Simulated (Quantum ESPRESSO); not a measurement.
Crystal: ScS.

```
Sc S
1.0
     0.00000    2.58300    2.58300
     2.58300    0.00000    2.58300
     2.58300    2.58300    0.00000
Sc S
1 1
Cartesian
  2.5830 2.5830 2.5830
  0.0000 0.0000 0.0000
```

Base run:

- Program: Quantum ESPRESSO 7.5
- Functional: PBE
- Potentials or basis: SSSP 1.3 efficiency PBE
- Cutoff: 816 eV
- Density cutoff: 5987 eV
- k mesh: 9 × 9 × 9
- Occupations: fermi-dirac, width 0.05 eV
- Spin: no spin polarisation
- Hubbard terms: Sc d U = 2 eV

Its results: band gap on the k mesh none (metal or under the smearing width); pressure 6.7 GPa.

**Question.** The run is repeated on the same cell with these changes: hubbard terms from Sc d U = 2 eV to none. What comes out?

**Answer.** Band gap on the k mesh none (metal or under the smearing width); pressure 3.3 GPa.

Caveats: U without spin polarisation on a metal has little footing (some runs).

Wall time of the runs with 2 atoms in the input: PBE single point, 20 s; PBE+U single point, 29 s. They ran on one thread of Arm Neoverse V1. This isn't a like-for-like benchmark. The hosts were shared with other jobs.
